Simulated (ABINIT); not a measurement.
# TiSe (P6_3/mmc) in ABINIT: notebook

Runs on TiSe. Level: PBE. Tasks: single point.

Program: ABINIT 10.8.3 (patched build). These are calculated values, not measurements. Logs are shortened: lines on timing, memory, paths and dates and some standing lists are left out, and cuts for length are marked. The log counts tension as positive stress, the text compression.

### Step 1. The crystal as given

Symmetry: P6_3/mmc, No. 194, hexagonal system. Conventional cell: a = 3.559 Å, b = 3.559 Å, c = 6.220 Å, α = 90.00°, β = 90.00°, γ = 120.00°. Se (site symmetry -6m2) has 6 Ti at 2.58 Å as nearest neighbours. Ti (site symmetry -3m) is surrounded by 6 Se at 2.58 Å.

### Step 2. Single point, PBE

Input file run.abi:

```
# Pseudopotentials
pp_dirpath "./"
pseudos "Se.upf, Ti.upf"

# Structure
acell 3*1.0 Angstrom
rprim
     3.5590000000     0.0000000000     0.0000000000
    -1.7795000000     3.0821844121     0.0000000000
     0.0000000000     0.0000000000     6.2200000000
ntypat 2
znucl 34 22
natom 4
typat 1 1 2 2
xred
     0.6666666667     0.3333333333     0.7500000000
     0.3333333333     0.6666666667     0.2500000000
     0.0000000000     0.0000000000     0.5000000000
     0.0000000000     0.0000000000     0.0000000000

# Plane-wave basis
ecut 43.0

# k points
kptopt 1
ngkpt 9 9 5
nshiftk 1
shiftk 0.0 0.0 0.0

# Exchange and correlation
ixc 11

# Bands and occupations
nband 34
occopt 3
tsmear 0.05 eV

# SCF cycle
nstep 100
tolvrs 1.0e-10

# Output
iomode 3
prtwf 0
prtden 0
prteig 0
prtebands 0
enunit 2
```

Potentials or basis: PseudoDojo NC SR PBE v0.5 standard.

Launch:

```console
$ abinit run.abi > log 2>&1
```

run.abo:

```text
.Version 10.8.3 of ABINIT
 Symmetries : space group P6_3/m m c (#194); Bravais hP (primitive hexag.)
================================================================================
 Values of the parameters that define the memory need of the present run
     intxc =       0    ionmov =       0      iscf =       7    lmnmax =       6
     lnmax =       6     mgfft =      72  mpssoang =       3    mqgrid =    3470
     natom =       4  nloc_mem =       1    nspden =       1   nspinor =       1
    nsppol =       1      nsym =      24    n1xccc =    2501    ntypat =       2
    occopt =       3   xclevel =       2
       mpw =        6237          nfft =      115200          nkpt =          36
================================================================================
================================================================================

--------------------------------------------------------------------------------
------------- Echo of variables that govern the present computation ------------
--------------------------------------------------------------------------------
 -outvars: echo values of preprocessed input variables --------
            acell      1.8897261259E+00  1.8897261259E+00  1.8897261259E+00 Bohr
              amu      7.89600000E+01  4.78800000E+01
             ecut      4.30000000E+01 Hartree
           enunit           2
              ixc          11
         kptrlatt        9    0    0      0    9    0      0    0    5
          kptrlen      5.87704825E+01
            natom           4
            nband          34
            ngfft          40      40      72
             nkpt          36
            nstep         100
             nsym          24
           ntypat           2
           occopt           3
           prtden           0
        prtebands           0
           prteig           0
            prtwf           0
            rprim      3.5590000000E+00  0.0000000000E+00  0.0000000000E+00
                      -1.7795000000E+00  3.0821844121E+00  0.0000000000E+00
                       0.0000000000E+00  0.0000000000E+00  6.2200000000E+00
          spgroup         194
           tolvrs      1.00000000E-10
           tsmear      1.83746611E-03 Hartree
            typat      1  1  2  2
           xangst      1.7795000000E+00  1.0273948040E+00  4.6650000000E+00
                      -6.9313288040E-17  2.0547896081E+00  1.5550000000E+00
                       3.2927364539E-17  5.7031868341E-17  3.1100000000E+00
                       3.2927364539E-17  5.7031868341E-17  0.0000000000E+00
            xcart      3.3627676411E+00  1.9414948028E+00  8.8155723774E+00
                      -1.3098313128E-16  3.8829896056E+00  2.9385241258E+00
                       6.2223701026E-17  1.0777461161E-16  5.8770482516E+00
                       6.2223701026E-17  1.0777461161E-16  0.0000000000E+00
             xred      6.6666666667E-01  3.3333333333E-01  7.5000000000E-01
                       3.3333333333E-01  6.6666666667E-01  2.5000000000E-01
                       1.8503717077E-17  1.8503717077E-17  5.0000000000E-01
                       1.8503717077E-17  1.8503717077E-17  0.0000000000E+00
            znucl       34.00000   22.00000

================================================================================

 chkinp: Checking input parameters for consistency.

================================================================================
== DATASET  1 ==================================================================

--- !DatasetInfo
iteration_state: {dtset: 1, }
dimensions: {natom: 4, nkpt: 36, mband: 34, nsppol: 1, nspinor: 1, nspden: 1, mpw: 6237, }
cutoff_energies: {ecut:  43.0, pawecutdg:  -1.0, }
electrons: {nelect:   5.60000000E+01, charge:   0.00000000E+00, occopt:   3.00000000E+00, tsmear:   1.83746611E-03, }
meta: {optdriver: 0, ionmov: 0, optcell: 0, iscf: 7, paral_kgb: 0, }
...

 Exchange-correlation functional for the present dataset will be:
  GGA: Perdew-Burke-Ernzerhof functional - ixc=11
  J.P.Perdew, K.Burke, M.Ernzerhof, PRL 77, 3865 (1996)

 Real(R)+Recip(G) space primitive vectors, cartesian coordinates (Bohr,Bohr^-1):
 R(1)=  6.7255353  0.0000000  0.0000000  G(1)=  0.1486870  0.0858445  0.0000000
 R(2)= -3.3627676  5.8244844  0.0000000  G(2)=  0.0000000  0.1716890  0.0000000
 R(3)=  0.0000000  0.0000000 11.7540965  G(3)=  0.0000000  0.0000000  0.0850767
 Unit cell volume ucvol=  4.6044058E+02 bohr^3
 Angles (23,13,12)=  9.00000000E+01  9.00000000E+01  1.20000000E+02 degrees

 getcut: wavevector=  0.0000  0.0000  0.0000  ngfft=  40  40  72
         ecut(hartree)=     43.000   => boxcut(ratio)=   2.01481

--- Pseudopotential description ------------------------------------------------
- pspini: atom type   1  psp file is ./Se.upf
12 -101130 2 -1 1214                          pspcod,pspxc,lmax,lloc,mmax
     nproj     2     2     2

- pspini: atom type   2  psp file is ./Ti.upf
12 -101130 2 -1 1586                          pspcod,pspxc,lmax,lloc,mmax
     nproj     2     2     2

   4.95205361E+03                                ecore*ucvol(ha*bohr**3)
--------------------------------------------------------------------------------

================================================================================

--- !BeginCycle
iteration_state: {dtset: 1, }
solver: {iscf: 7, nstep: 100, nline: 4, wfoptalg: 0, }
tolerances: {tolvrs: 1.00E-10, }
...

     iter   Etot(hartree)      deltaE(h)  residm     vres2
 ETOT  1  -360.36676158093    -3.604E+02 1.530E+00 3.338E+02
 ETOT  2  -360.91851586440    -5.518E-01 1.747E-01 2.204E+03
 ETOT  3  -361.30860510099    -3.901E-01 4.875E-02 1.312E+02
 ETOT  4  -361.33356127618    -2.496E-02 1.698E-02 6.664E+00
 ETOT  5  -361.33529503296    -1.734E-03 6.589E-03 1.508E-01
 ETOT  6  -361.33552474558    -2.297E-04 7.520E-03 3.859E-03
 ETOT  7  -361.33559687378    -7.213E-05 3.144E-03 1.579E-04
 ETOT  8  -361.33562296389    -2.609E-05 4.219E-03 3.432E-04
 ETOT  9  -361.33563296403    -1.000E-05 2.378E-03 2.522E-05
 ETOT 10  -361.33563677631    -3.812E-06 3.114E-03 1.044E-05
 ETOT 11  -361.33563825121    -1.475E-06 1.683E-03 1.394E-05
 ETOT 12  -361.33563882911    -5.779E-07 4.156E-03 2.362E-06
 ETOT 13  -361.33563905574    -2.266E-07 3.590E-03 7.307E-07
 ETOT 14  -361.33563914581    -9.007E-08 5.991E-03 6.135E-07
 ETOT 15  -361.33563918205    -3.625E-08 1.801E-03 3.308E-07
 ETOT 16  -361.33563919673    -1.467E-08 3.160E-03 4.767E-07
 ETOT 17  -361.33563920296    -6.228E-09 9.867E-04 2.426E-07
 ETOT 18  -361.33563920548    -2.526E-09 1.320E-03 3.833E-07
 ETOT 19  -361.33563920668    -1.197E-09 7.576E-04 1.528E-07
 ETOT 20  -361.33563920714    -4.590E-10 6.031E-04 2.245E-07
 ETOT 21  -361.33563920737    -2.344E-10 5.865E-04 1.708E-07
 ETOT 22  -361.33563920748    -1.102E-10 4.548E-04 7.029E-08
 ETOT 23  -361.33563920754    -5.753E-11 4.443E-04 4.634E-08
 ETOT 24  -361.33563920756    -2.382E-11 3.065E-04 3.074E-08
 ETOT 25  -361.33563920757    -4.206E-12 3.569E-04 9.290E-09
 ETOT 26  -361.33563920758    -1.074E-11 2.997E-04 3.064E-10
 ETOT 27  -361.33563920758    -4.718E-12 3.447E-04 2.361E-10
 ETOT 28  -361.33563920758     8.185E-12 2.835E-04 2.394E-09
 ETOT 29  -361.33563920759    -1.120E-11 3.221E-04 9.960E-12

 At SCF step   29       vres2   =  9.96E-12 < tolvrs=  1.00E-10 =>converged.

 Cartesian components of stress tensor (hartree/bohr^3)
  sigma(1 1)= -4.16126224E-05  sigma(3 2)=  0.00000000E+00
  sigma(2 2)= -4.16126229E-05  sigma(3 1)=  0.00000000E+00
  sigma(3 3)= -3.82284234E-04  sigma(2 1)=  0.00000000E+00

--- !ResultsGS
iteration_state: {dtset: 1, }
comment   : Summary of ground state results
lattice_vectors:
- [  6.7255353,   0.0000000,   0.0000000, ]
- [ -3.3627676,   5.8244844,   0.0000000, ]
- [  0.0000000,   0.0000000,  11.7540965, ]
lattice_lengths: [   6.72554,    6.72554,   11.75410, ]
lattice_angles: [ 90.000,  90.000, 120.000, ] # degrees, (23, 13, 12)
lattice_volume:   4.6044058E+02
convergence: {deltae: -1.120E-11, res2:  9.960E-12, residm:  3.221E-04, diffor: null, }
etotal    :  -3.61335639E+02
entropy   :   0.00000000E+00
fermie    :   3.64952065E-01
cartesian_stress_tensor: # hartree/bohr^3
- [ -4.16126224E-05,   0.00000000E+00,   0.00000000E+00, ]
- [  0.00000000E+00,  -4.16126229E-05,   0.00000000E+00, ]
- [  0.00000000E+00,   0.00000000E+00,  -3.82284234E-04, ]
pressure_GPa:   4.5653E+00
xred      :
- [  6.6667E-01,   3.3333E-01,   7.5000E-01, Se]
- [  3.3333E-01,   6.6667E-01,   2.5000E-01, Se]
- [  1.8504E-17,   1.8504E-17,   5.0000E-01, Ti]
- [  1.8504E-17,   1.8504E-17,   0.0000E+00, Ti]
cartesian_forces: # hartree/bohr
- [  5.60447418E-28,   1.24819226E-27,  -0.00000000E+00, ]
- [ -4.00420121E-28,  -7.85917224E-28,  -0.00000000E+00, ]
- [ -7.98963548E-29,  -2.30844068E-28,  -0.00000000E+00, ]
- [ -8.01309416E-29,  -2.31430969E-28,  -0.00000000E+00, ]
force_length_stats: {min:   2.44279371E-28, max:   1.36824166E-27, mean:   6.84869013E-28, }
...

 Integrated electronic density in atomic spheres:
 ------------------------------------------------
 Atom  Sphere_radius  Integrated_density
    1        2.00000         13.33042647
    2        2.00000         13.33042647
    3        2.00000          9.58502711
    4        2.00000          9.58502711
================================================================================

 ----iterations are completed or convergence reached----

 Mean square residual over all n,k,spin=   63.926E-08; max=  32.213E-05
 reduced coordinates (array xred) for    4 atoms
       0.666666666667      0.333333333333      0.750000000000
       0.333333333333      0.666666666667      0.250000000000
       0.000000000000      0.000000000000      0.500000000000
       0.000000000000      0.000000000000      0.000000000000
 rms dE/dt=  2.4084E-27; max dE/dt=  2.1541E-27; dE/dt below (all hartree)
    1      -0.000000000000     -0.000000000000      0.000000000000
    2       0.000000000000      0.000000000000      0.000000000000
    3      -0.000000000000     -0.000000000000      0.000000000000
    4       0.000000000000      0.000000000000      0.000000000000

 cartesian coordinates (angstrom) at end:
    1      1.77950000000000     1.02739480403333     4.66500000000000
    2     -0.00000000000000     2.05478960806667     1.55500000000000
    3      0.00000000000000     0.00000000000000     3.11000000000000
    4      0.00000000000000     0.00000000000000     0.00000000000000

 cartesian forces (hartree/bohr) at end:
    1      0.00000000000000     0.00000000000000    -0.00000000000000
    2     -0.00000000000000    -0.00000000000000    -0.00000000000000
    3     -0.00000000000000    -0.00000000000000    -0.00000000000000
    4     -0.00000000000000    -0.00000000000000    -0.00000000000000
 frms,max,avg= 4.8042872E-28 1.2481923E-27   0.000E+00  0.000E+00  0.000E+00 h/b

 cartesian forces (eV/Angstrom) at end:
    1      0.00000000000000     0.00000000000000    -0.00000000000000
    2     -0.00000000000000    -0.00000000000000    -0.00000000000000
    3     -0.00000000000000    -0.00000000000000    -0.00000000000000
    4     -0.00000000000000    -0.00000000000000    -0.00000000000000
 frms,max,avg= 2.4704638E-26 6.4184627E-26   0.000E+00  0.000E+00  0.000E+00 e/A
 length scales=  1.889726125908  1.889726125908  1.889726125908 bohr
              =  1.000000000000  1.000000000000  1.000000000000 angstroms
 Fermi (or HOMO) energy (hartree) =   0.36495   Average Vxc (hartree)=  -0.43651
 Eigenvalues (hartree) for nkpt=  36  k points:
 kpt#   1, nband= 34, wtk=  0.00247, kpt=  0.0000  0.0000  0.0000 (reduced coord)
  -1.74444   -1.74369   -1.43648   -1.43648   -1.43646   -1.43646   -1.43603   -1.43602
  -1.43578   -1.43578   -1.43577   -1.43577   -0.87683   -0.87374   -0.87374   -0.87285
  -0.87285   -0.86826   -0.21851   -0.16716    0.08390    0.20949    0.20949    0.27850
   0.29539    0.30248    0.30248    0.34810    0.34810    0.34913    0.34913    0.40795
   0.40795    0.45065
      occupation numbers for kpt#   1
   2.00000    2.00000    2.00000    2.00000    2.00000    2.00000    2.00000    2.00000
   2.00000    2.00000    2.00000    2.00000    2.00000    2.00000    2.00000    2.00000
   2.00000    2.00000    2.00000    2.00000    2.00000    2.00000    2.00000    2.00000
   2.00000    2.00000    2.00000    1.99979    1.99979    1.99964    1.99964    0.00000
   0.00000    0.00000
 prteigrs : prtvol=0 or 1, do not print more k-points.

 Fermi (or HOMO) energy (eV) =   9.93085   Average Vxc (eV)= -11.87810
 Eigenvalues (   eV  ) for nkpt=  36  k points:
 kpt#   1, nband= 34, wtk=  0.00247, kpt=  0.0000  0.0000  0.0000 (reduced coord)
 -47.46867  -47.44819  -39.08856  -39.08856  -39.08817  -39.08817  -39.07649  -39.07606
 -39.06962  -39.06962  -39.06936  -39.06936  -23.85985  -23.77581  -23.77581  -23.75158
 -23.75158  -23.62657   -5.94601   -4.54857    2.28296    5.70054    5.70054    7.57829
   8.03809    8.23094    8.23094    9.47240    9.47240    9.50023    9.50023   11.10084
  11.10084   12.26282
 prteigrs : prtvol=0 or 1, do not print more k-points.

--- !EnergyTerms
iteration_state     : {dtset: 1, }
comment             : Components of total free energy in Hartree
kinetic             :  2.04614341820924E+02
hartree             :  8.54778470107392E+01
xc                  : -6.61178197569265E+01
Ewald energy        : -2.30980890405354E+02
psp_core            :  1.07550328905093E+01
local_psp           : -2.59755533229308E+02
non_local_psp       : -1.05327355470962E+02
internal            : -3.61334377140378E+02
'-kT*entropy'       : -1.26206720834738E-03
total_energy        : -3.61335639207586E+02
total_energy_eV     : -9.83244364291607E+03
band_energy         : -4.33355453791623E+01
...

 Cartesian components of stress tensor (hartree/bohr^3)
  sigma(1 1)= -4.16126224E-05  sigma(3 2)=  0.00000000E+00
  sigma(2 2)= -4.16126229E-05  sigma(3 1)=  0.00000000E+00
  sigma(3 3)= -3.82284234E-04  sigma(2 1)=  0.00000000E+00

-Cartesian components of stress tensor (GPa)         [Pressure=  4.5653E+00 GPa]
- sigma(1 1)= -1.22428562E+00  sigma(3 2)=  0.00000000E+00
- sigma(2 2)= -1.22428563E+00  sigma(3 1)=  0.00000000E+00
- sigma(3 3)= -1.12471905E+01  sigma(2 1)=  0.00000000E+00

== END DATASET(S) ==============================================================
================================================================================

 -outvars: echo values of variables after computation  --------
            acell      1.8897261259E+00  1.8897261259E+00  1.8897261259E+00 Bohr
           etotal     -3.6133563921E+02
            fcart      5.6044741777E-28  1.2481922612E-27 -0.0000000000E+00
                      -4.0042012132E-28 -7.8591722405E-28 -0.0000000000E+00
                      -7.9896354823E-29 -2.3084406795E-28 -0.0000000000E+00
                      -8.0130941624E-29 -2.3143096921E-28 -0.0000000000E+00
            rprim      3.5590000000E+00  0.0000000000E+00  0.0000000000E+00
                      -1.7795000000E+00  3.0821844121E+00  0.0000000000E+00
                       0.0000000000E+00  0.0000000000E+00  6.2200000000E+00
           strten     -4.1612622405E-05 -4.1612622877E-05 -3.8228423446E-04
                       0.0000000000E+00  0.0000000000E+00  0.0000000000E+00
           xangst      1.7795000000E+00  1.0273948040E+00  4.6650000000E+00
                      -6.9313288040E-17  2.0547896081E+00  1.5550000000E+00
                       3.2927364539E-17  5.7031868341E-17  3.1100000000E+00
                       3.2927364539E-17  5.7031868341E-17  0.0000000000E+00
             xred      6.6666666667E-01  3.3333333333E-01  7.5000000000E-01
                       3.3333333333E-01  6.6666666667E-01  2.5000000000E-01
                       1.8503717077E-17  1.8503717077E-17  5.0000000000E-01
                       1.8503717077E-17  1.8503717077E-17  0.0000000000E+00
 Calculation completed.
```

Run time: 12 min. Hardware: 1 thread of Arm Neoverse V1, shared host; peak memory 0.2 GiB.

What came out:

| Quantity | Value |
| --- | --- |
| Free energy | -9832.4436 eV |
| Pressure | 4.6 GPa |
| Band gap on the k mesh | none (metal or under the smearing width) |
| Valence electrons inside the program's atomic spheres | Se 13.33; Ti 9.59 |

[end of part 1 of 2]
